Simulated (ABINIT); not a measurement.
# LiTaO3 (R3c) in ABINIT: relaxation of cell and atoms with PBEsol

Aim: the relaxation of cell and atoms of LiTaO3 with PBEsol.

Program: ABINIT 10.8.3 (patched build). These are calculated values, not measurements. Logs are shortened: lines on timing, memory, paths and dates and some standing lists are left out, and cuts for length are marked. The log counts tension as positive stress, the text compression.

**1. Starting point**

It takes space group R3c (No. 161, trigonal). The conventional cell has a = 5.154 Å, b = 5.154 Å, c = 13.783 Å, α = 90.00°, β = 90.00°, γ = 120.00°. Ta (site symmetry 3) has 6 O at 1.91 to 2.07 Å as nearest neighbours. O (site symmetry 1) has 2 Ta at 1.91 to 2.07 Å and 1 Li at 2.04 Å as nearest neighbours. Li (site symmetry 3) is surrounded by 6 O at 2.04 to 2.31 Å.

**2. Relaxation of cell and atoms, PBEsol**

run.abi reads:

```
# Pseudopotentials
pp_dirpath "./"
pseudos "Ta.GGA_PBE-JTH.xml, O.GGA_PBE-JTH.xml, Li.GGA_PBE-JTH.xml"

# Structure
acell 5.4737985693 5.4737985693 5.4737985693 Angstrom
rprim
     0.4707882410     0.2718097177     0.8393318233
    -0.4707882410     0.2718097177     0.8393318233
     0.0000000000    -0.5436194353     0.8393318233
ntypat 3
znucl 73 8 3
natom 10
typat 1 1 2 2 2 2 2 2 3 3
xred
     0.4991000000     0.4991000000     0.4991000000
     0.9991000000     0.9991000000     0.9991000000
     0.1363000000     0.7735700000     0.3807300000
     0.7735700000     0.3807300000     0.1363000000
     0.3807300000     0.1363000000     0.7735700000
     0.8807300000     0.2735700000     0.6363000000
     0.6363000000     0.8807300000     0.2735700000
     0.2735700000     0.6363000000     0.8807300000
     0.2192000000     0.2192000000     0.2192000000
     0.7192000000     0.7192000000     0.7192000000
chkprim 0
chksymtnons 0
tolsym 1.0e-6

# Plane-wave basis
ecut 23.0
pawecutdg 45.0
pawxcdev 0
pawovlp -1

# k points
kptopt 1
ngkpt 4 4 4
nshiftk 1
shiftk 0.0 0.0 0.0

# Exchange and correlation
ixc -116133

# Bands and occupations
nband 41
occopt 3
tsmear 0.05 eV

# SCF cycle
nstep 100
tolvrs 1.0e-9

# Output
iomode 3
prtwf 0
prtden 0
prteig 0
prtebands 0
enunit 1

# Relaxation
ionmov 22
ntime 60
tolmxf 5.0e-5
optcell 2
dilatmx 1.08
ecutsm 0.5
```

Potentials or basis: JTH PAW PBE v2.0.

Launch:

```bash
> mpirun --bind-to none -np 4 abinit run.abi > log 2>&1
```

run.abo:

```text
.Version 10.8.3 of ABINIT
 Symmetries : space group R3 c (#161); Bravais hR (rhombohedral)
================================================================================
 Values of the parameters that define the memory need of the present run
     intxc =       0    ionmov =      22      iscf =      17    lmnmax =      18
     lnmax =       6     mgfft =      50  mpssoang =       3    mqgrid =    3001
     natom =      10  nloc_mem =       2    nspden =       1   nspinor =       1
    nsppol =       1      nsym =       6    n1xccc =       1    ntypat =       3
    occopt =       3   xclevel =       2
       mpw =        4753          nfft =      125000          nkpt =          13
Pmy_natom=         3
 PAW method is used; the additional fine FFT grid is defined by:
   mgfftf=        72    nfftf =    373248
================================================================================
================================================================================

--------------------------------------------------------------------------------
------------- Echo of variables that govern the present computation ------------
--------------------------------------------------------------------------------
 -outvars: echo values of preprocessed input variables --------
            acell      1.0343980164E+01  1.0343980164E+01  1.0343980164E+01 Bohr
              amu      1.80947900E+02  1.59994000E+01  6.94100000E+00
          chkprim           0
      chksymtnons           0
          dilatmx      1.08000000E+00
             ecut      2.30000000E+01 Hartree
           ecutsm      5.00000000E-01 Hartree
           enunit           1
           ionmov          22
              ixc     -116133
         kptrlatt        4    0    0      0    4    0      0    0    4
          kptrlen      3.89585938E+01
            natom          10
            nband          41
            ngfft          50      50      50
          ngfftdg          72      72      72
             nkpt          13
            nstep         100
             nsym           6
            ntime          60
           ntypat           3
           occopt           3
          optcell           2
        pawecutdg      4.50000000E+01 Hartree
          pawovlp     -1.0000000000E+00
         pawxcdev           0
           prtden           0
        prtebands           0
           prteig           0
            prtwf           0
            rprim      4.7078824100E-01  2.7180971770E-01  8.3933182330E-01
                      -4.7078824100E-01  2.7180971770E-01  8.3933182330E-01
                       0.0000000000E+00 -5.4361943530E-01  8.3933182330E-01
          spgroup         161
           tolsym      1.00000000E-06
           tolvrs      1.00000000E-09
           tsmear      1.83746611E-03 Hartree
            typat      1  1  2  2  2  2  2  2  3  3
           useylm           1
           xangst      1.0694670682E-16  2.7319728514E-10  6.8790953003E+00
                      -1.2805518248E-16  5.4688703992E-10  1.3770595301E+01
                      -1.6422447900E+00  2.2080909447E-01  5.9294466003E+00
                       1.0123486800E+00  1.3118211605E+00  5.9294466003E+00
                       6.2989611001E-01 -1.5326302542E+00  5.9294466003E+00
                       1.5646513200E+00 -1.7601048312E-01  8.2266132671E+00
                      -6.2989611001E-01  1.4430330332E+00  8.2266132671E+00
                      -9.3475521001E-01 -1.2670225491E+00  8.2266132671E+00
                      -5.3473353411E-17  1.1998557247E-10  3.0212336001E+00
                       3.8476299166E-17  3.9367535281E-10  9.9127336005E+00
            xcart      2.0209998596E-16  5.1626804725E-10  1.2999606112E+01
                      -2.4198922389E-16  1.0334667273E-09  2.6022653709E+01
                      -3.1033928848E+00  4.1726871467E-01  1.1205030153E+01
                       1.9130617491E+00  2.4789827195E+00  1.1205030153E+01
                       1.1903311357E+00 -2.8962514328E+00  1.1205030153E+01
                       2.9567624774E+00 -3.3261160839E-01  1.5546046018E+01
                      -1.1903311357E+00  2.7269372234E+00  1.5546046018E+01
                      -1.7664313417E+00 -2.3943256132E+00  1.5546046018E+01
                      -1.0104999298E-16  2.2673987103E-10  5.7093040667E+00
                       7.2709667762E-17  7.4393859932E-10  1.8732351664E+01
             xred      4.9910000000E-01  4.9910000000E-01  4.9910000000E-01
                       9.9910000000E-01  9.9910000000E-01  9.9910000000E-01
                       1.3630000000E-01  7.7357000000E-01  3.8073000000E-01
                       7.7357000000E-01  3.8073000000E-01  1.3630000000E-01
                       3.8073000000E-01  1.3630000000E-01  7.7357000000E-01
[... 1531 lines left out ...]
    9     -0.00000000000000    -0.00000000000000     0.00001570874344
   10     -0.00000000000000     0.00000000000000     0.00001570874344
 frms,max,avg= 2.1381461E-05 4.5988761E-05   0.000E+00  0.000E+00  2.576E-05 h/b

 cartesian forces (eV/Angstrom) at end:
    1     -0.00000000000000     0.00000000000000     0.00016474174944
    2     -0.00000000000000     0.00000000000000     0.00016474174944
    3      0.00088219425024    -0.00222134364561    -0.00032417260491
    4     -0.00236483715271     0.00034666919101    -0.00032417260501
    5      0.00148264290247     0.00187467445460    -0.00032417260507
    6      0.00236483715271     0.00034666919101    -0.00032417260501
    7     -0.00148264290247     0.00187467445460    -0.00032417260507
    8     -0.00088219425024    -0.00222134364561    -0.00032417260491
    9     -0.00000000000000    -0.00000000000000     0.00080777606555
   10     -0.00000000000000     0.00000000000000     0.00080777606555
 frms,max,avg= 1.0994789E-03 2.3648372E-03   0.000E+00  0.000E+00  1.325E-03 e/A
 length scales= 10.337226882765 10.337226882765 10.337226882434 bohr
              =  5.470224886582  5.470224886582  5.470224886407 angstroms
 Fermi (or HOMO) energy (eV) =   1.97434   Average Vxc (eV)= -10.98152
 Eigenvalues (   eV  ) for nkpt=  13  k points:
 kpt#   1, nband= 41, wtk=  0.01563, kpt=  0.0000  0.0000  0.0000 (reduced coord)
 -66.86355  -66.85849  -41.80191  -41.79847  -33.49542  -33.49542  -33.46885  -33.37874
 -33.37874  -33.33127  -17.23509  -16.32510  -16.32510  -15.32295  -15.17348  -15.17348
  -4.67510   -4.61633   -4.61633   -4.25645   -4.25645   -3.98514   -2.23587   -2.23587
  -2.03718   -1.21497   -0.67604   -0.49983   -0.49983   -0.33773   -0.33773   -0.19134
   0.10282    0.10282    3.82214    3.82214    4.15106    5.93905    5.93905    6.58898
   6.99760
 prteigrs : prtvol=0 or 1, do not print more k-points.

--- !EnergyTerms
iteration_state     : {dtset: 1, itime: 9, icycle: 1, }
comment             : Components of total free energy in Hartree
kinetic             :  6.02310257053043E+01
hartree             :  5.26455991011915E+01
xc                  : -3.49663366676989E+01
Ewald energy        : -1.65050696835746E+02
psp_core            :  1.84413155968375E+01
local_psp           : -1.27956545898377E+02
PAW spherical_terms : -3.34386365058018E+01
internal            : -2.30094275504290E+02
'-kT*entropy'       :  5.32502073268310E-15
total_energy        : -2.30094275504290E+02
total_energy_eV     : -6.26118420373639E+03
...

--- !EnergyTermsDC
iteration_state     : {dtset: 1, itime: 9, icycle: 1, }
comment             : '"Double-counting" decomposition of free energy'
band_energy         : -4.05483099615576E+01
Ewald energy        : -1.65050696835746E+02
psp_core            :  1.84413155968375E+01
xc_dc               : -5.50047041553469E+01
PAW spherical_terms :  1.20681180866308E+01
internal            : -2.30094277269182E+02
'-kT*entropy'       :  5.32502073268310E-15
total_energy_dc     : -2.30094277269182E+02
total_energy_dc_eV  : -6.26118425176155E+03
...

--- !EnergyTermsWithPAWCore
iteration_state     : {dtset: 1, itime: 9, icycle: 1, }
comment             : 'Components of total free energy, including PAW core contributions'
Total energy        : -3.16662337170622E+04
Total energy DC     : -3.16662337188271E+04
Total energy (eV)   : -8.61682116630486E+05
Total energy DC (eV): -8.61682116678511E+05
...

 rms coord change=  1.2886E-03   atom, delta coord (reduced):
     1        0.001565739648      0.001565739648      0.001565739648
     2        0.001565739648      0.001565739648      0.001565739648
     3       -0.001284635738      0.000571212917      0.000898731930
     4        0.000571212917      0.000898731930     -0.001284635738
     5        0.000898731930     -0.001284635738      0.000571212917
     6        0.000898731930      0.000571212917     -0.001284635738
     7       -0.001284635738      0.000898731930      0.000571212917
     8        0.000571212917     -0.001284635738      0.000898731930
     9       -0.001751048757     -0.001751048757     -0.001751048757
    10       -0.001751048757     -0.001751048757     -0.001751048757

 Cartesian components of stress tensor (hartree/bohr^3)
  sigma(1 1)=  3.30230325E-07  sigma(3 2)= -1.03011716E-12
  sigma(2 2)=  3.30231468E-07  sigma(3 1)=  0.00000000E+00
  sigma(3 3)=  2.71922700E-07  sigma(2 1)=  0.00000000E+00

-Cartesian components of stress tensor (GPa)         [Pressure= -9.1439E-03 GPa]
- sigma(1 1)=  9.71571158E-03  sigma(3 2)= -3.03070933E-08
- sigma(2 2)=  9.71574524E-03  sigma(3 1)=  0.00000000E+00
- sigma(3 3)=  8.00024205E-03  sigma(2 1)=  0.00000000E+00

== END DATASET(S) ==============================================================
================================================================================

 -outvars: echo values of variables after computation  --------
            acell      1.0337226883E+01  1.0337226883E+01  1.0337226882E+01 Bohr
           etotal     -2.3009427727E+02
            fcart     -3.8791177156E-23  1.2872610493E-21  3.2037169528E-06
                      -3.8791177156E-23  1.2872610493E-21  3.2037169528E-06
                       1.7155946716E-05 -4.3198256179E-05 -6.3041534617E-06
                      -4.5988760607E-05  6.7416424074E-06 -6.3041534637E-06
                       2.8832813892E-05  3.6456613772E-05 -6.3041534648E-06
                       4.5988760607E-05  6.7416424074E-06 -6.3041534637E-06
                      -2.8832813892E-05  3.6456613772E-05 -6.3041534648E-06
                      -1.7155946716E-05 -4.3198256179E-05 -6.3041534617E-06
                      -2.4923626843E-21 -6.4292497636E-21  1.5708743437E-05
                      -2.4923626843E-21  6.8656850592E-24  1.5708743437E-05
            rprim      4.7042649756E-01  2.7160086502E-01  8.3960221564E-01
                      -4.7042649756E-01  2.7160086502E-01  8.3960221564E-01
                       0.0000000000E+00 -5.4320172997E-01  8.3960221567E-01
           strten      3.3023032456E-07  3.3023146849E-07  2.7192270022E-07
                      -1.0301171643E-12  0.0000000000E+00  0.0000000000E+00
           xangst     -1.6850468980E-16  2.7396166019E-10  6.8983922553E+00
                      -2.1920079179E-16  5.4756072979E-10  1.3787611658E+01
                      -1.6446873024E+00  2.1676491149E-01  5.9283354638E+00
                       1.0100675710E+00  1.3159585297E+00  5.9283354638E+00
                       6.3461973140E-01 -1.5327234405E+00  5.9283354638E+00
                       1.5632711632E+00 -1.6975928107E-01  8.2247419312E+00
                      -6.3461973140E-01  1.4387121814E+00  8.2247419312E+00
                      -9.2865143184E-01 -1.2689528993E+00  8.2247419312E+00
                      -1.1074655830E-16  1.1898796570E-10  2.9961070678E+00
                       5.2830833175E-17  3.9258737538E-10  9.8853264701E+00
             xred      5.0066573965E-01  5.0066573965E-01  5.0066573965E-01
                       1.0006657396E+00  1.0006657396E+00  1.0006657396E+00
                       1.3501536426E-01  7.7414121292E-01  3.8162873193E-01
                       7.7414121292E-01  3.8162873193E-01  1.3501536426E-01
                       3.8162873193E-01  1.3501536426E-01  7.7414121292E-01
                       8.8162873193E-01  2.7414121292E-01  6.3501536426E-01
                       6.3501536426E-01  8.8162873193E-01  2.7414121292E-01
                       2.7414121292E-01  6.3501536426E-01  8.8162873193E-01
                       2.1744895124E-01  2.1744895124E-01  2.1744895124E-01
                       7.1744895124E-01  7.1744895124E-01  7.1744895124E-01
 Calculation completed.
```

Run time: 12 min. Hardware: 4 MPI ranks of Intel Xeon Platinum 8259CL at 2.50GHz (Skylake/Cascade Lake), shared host; peak memory 0.92 GiB.

What came out:

| Property | Result |
| --- | --- |
| Free energy | -6261.1843 eV |
| Relaxed volume | 10.54 Å³/atom |
| Relaxed cell | a = 5.470 Å, b = 5.470 Å, c = 5.470 Å, α = 56.12°, β = 56.12°, γ = 56.12° |
| Space group after relaxing (to 0.05 Å) | R3c (No. 161) |
| Energy gained by relaxing | 0.8 meV/atom |
| Ionic steps | 9 |
| Pressure after relaxing | 0.0 GPa |
| Band gap on the k mesh | 3.72 eV, direct |

Forces on the atoms (eV/Å):
```
Ta   0.000  0.000  0.000
Ta   0.000  0.000  0.000
O    0.001 -0.002  0.000
O   -0.002  0.000  0.000
O    0.001  0.002  0.000
O    0.002  0.000  0.000
O   -0.001  0.002  0.000
O   -0.001 -0.002  0.000
Li   0.000  0.000  0.001
Li   0.000  0.000  0.001
```

The path:
| step | energy change (eV) | largest force (eV/Å) | pressure (GPa) | volume (Å³) |
| --- | --- | --- | --- | --- |
| 1 | 0.0000 | 0.2591 | 0.21 | 105.69 |
| 2 | -0.0048 | 0.1246 | -0.23 | 105.76 |
| 3 | -0.0067 | 0.0284 | -0.29 | 105.69 |
| 4 | -0.0070 | 0.0200 | -0.14 | 105.60 |
| 5 | -0.0073 | 0.0187 | 0.01 | 105.49 |
| 6 | -0.0076 | 0.0151 | 0.01 | 105.43 |
| 7 | -0.0077 | 0.0101 | 0.17 | 105.28 |
| 8 | -0.0077 | 0.0036 | -0.01 | 105.35 |
| 9 | -0.0077 | 0.0024 | -0.01 | 105.36 |

Final structure:
```
CELL_PARAMETERS angstrom
2.57334 1.48572 4.59281
-2.57334 1.48572 4.59281
0.00000 -2.97144 4.59281
ATOMIC_POSITIONS crystal
Ta 0.50067 0.50067 0.50067
Ta 0.00067 0.00067 0.00067
O 0.13502 0.77414 0.38163
O 0.77414 0.38163 0.13502
O 0.38163 0.13502 0.77414
O 0.88163 0.27414 0.63502
O 0.63502 0.88163 0.27414
O 0.27414 0.63502 0.88163
Li 0.21745 0.21745 0.21745
Li 0.71745 0.71745 0.71745
```

Levels at points of the mesh, in eV from the valence-band top:
| k point | band 31 | band 32 | band 33 | band 34 | band 35 | band 36 | band 37 | band 38 |
| --- | --- | --- | --- | --- | --- | --- | --- | --- |
| (0.00, 0.00, 0.00) | -0.44 | -0.29 | 0.00 | 0.00 | 3.72 | 3.72 | 4.05 | 5.84 |
| (0.50, 0.00, 0.00) | -0.32 | -0.32 | -0.23 | -0.23 | 4.61 | 4.61 | 5.26 | 5.26 |
| (0.50, 0.50, 0.00) | -0.87 | -0.51 | -0.39 | -0.24 | 3.77 | 4.47 | 5.06 | 5.19 |
| (0.50, 0.50, 0.50) | -0.27 | -0.27 | -0.27 | -0.27 | 5.17 | 5.17 | 5.46 | 5.46 |

Caveat: the PAW data sets were made with another functional, which shifts forces and pressure a little; spin-orbit coupling is left out, which moves the levels of the heavy elements; the atomic spheres overlap. A k mesh can miss the band edges.
